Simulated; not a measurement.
A crystal relaxed with r2SCAN has space group P3m1 (No. 156) and a = 4.251 Å, c = 6.929 Å.

```
atom  site       x       y       z
  Cd    1a  0.0000  0.0000  0.4893
  Cd    1b  0.3333  0.6667  0.0106
  Se    1b  0.3333  0.6667  0.6264
  Xx    1a  0.0000  0.0000  0.1217
```

With r2SCAN the gap is 1.22 eV and direct, at Γ. With HSE06 the gap is 1.70 eV and direct, at Γ. PBE gives a direct gap of 0.75 eV at Γ. Meshes: r2SCAN 12×12×4, HSE06 6×6×4, PBE 12×12×4.

Task: Which element is Xx?
A. O
B. S
C. Te

Result: B. Xx is S: Cd2SeS (P3m1) from a database of computed structures. Around Cd lie 1 S at 2.55 Å and 3 Se at 2.63 Å; around Cd lie 3 S at 2.57 Å and 1 Se at 2.66 Å; around Se lie 4 Cd at 2.63–2.66 Å; around S lie 4 Cd at 2.55–2.57 Å.

Calculated for a static, non-magnetic cell.

The runs are scalar-relativistic, without spin-orbit coupling.

The meshes of the hybrids are coarse, so their gaps aren't converged to the digits shown.

Time and hardware: 7 timed runs behind this (inputs of 4 atoms) took 16 s to 3.9 min of wall time each (median 36 s), on 2 threads of Arm Neoverse V1. Of these: PBE relaxation, 16 s; HSE06 single point, 3.7 min. Each time covers all that its run computed. The hosts were shared, and the program was a development build.
